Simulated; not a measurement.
## CaB₄O₇ — 17O NMR of the central transition

Cell: a computed structure from the Materials Project (it need not be an observed phase), taken as it stands.

Space group Pmn2_1 (No. 31); a = 10.5621, b = 4.3581, c = 4.1833 Å.

```
site  Wyckoff  site symmetry       x       y       z
  Ca       2a            m..  0.5000  0.8001  0.6043
  B3       4b              1  0.7493  0.1782  0.6130
  B5       4b              1  0.8796  0.6734  0.5913
 O11       4b              1  0.3624  0.6479  0.1677
 O14       4b              1  0.3665  0.2772  0.7502
 O17       2a            m..  0.0000  0.7839  0.7009
 O19       4b              1  0.7748  0.8627  0.7540
```

One atom of each set is listed.

Level of theory: DFT, r2SCAN, plane waves and PAW, scalar-relativistic, 500 eV cutoff, Γ-centred 3×6×6 k-points, Fermi–Dirac smearing 0.02 eV.

17O has I = 5/2 and Q = -25.58 mb (Pyykkö 2018); at 11.7 T its Larmor frequency is ν₀ = 67.6 MHz. Only the quadrupole interaction is simulated: positions count from each site's isotropic chemical shift, and shift anisotropy, dipolar and J coupling are left out.

**Question.** What does the 17O spectrum (static powder) show for each site?

**Answer.** 

| site | first shell | C_Q (MHz) | η | P_Q (MHz) | δ_QIS (ppm) | breadth (kHz) |
| --- | --- | --- | --- | --- | --- | --- |
| O11 | 2 B at 1.43–1.45 Å, angle 126°; also 2 Ca at 2.43–2.85 Å | -5.57 | 0.52 | 5.82 | -44.5 | 21.1 |
| O14 | 2 B at 1.42–1.45 Å, angle 122°; also 2 Ca at 2.59–2.75 Å | -5.64 | 0.50 | 5.86 | -45.2 | 21.3 |
| O17 | 2 B at 1.44 Å, angle 125°; also 3 Ca at 2.48–3.08 Å | -6.18 | 0.77 | 6.77 | -60.2 | 30.1 |
| O19 | 3 B at 1.52–1.54 Å; also 2 Ca at 2.98–3.16 Å | 7.13 | 0.15 | 7.15 | -67.3 | 26.7 |

δ_QIS = −(ν_Q²/30ν₀²)[I(I+1) − 3/4](1 + η²/3) × 10⁶ ppm with ν_Q = 3|C_Q|/[2I(2I−1)]; it falls as 1/B₀² in ppm, and the breadth as 1/B₀ in kHz.

At O11 and O14 V_zz runs parallel to the line that joins its two neighbours (within 3°) in each case. At O19 V_zz stands upright on the plane through its three neighbours (within 1°).

Cost: the run behind this (24 atoms in its input) needed 2.8 min of wall time on one thread of Arm Neoverse V1. The command was `dft run input.yaml --threads 1 --pin off --max-ram 2560MiB --backend cpu --events-out ev --progress --plain --runs-dir out`. The host was shared, and the program was a development build.
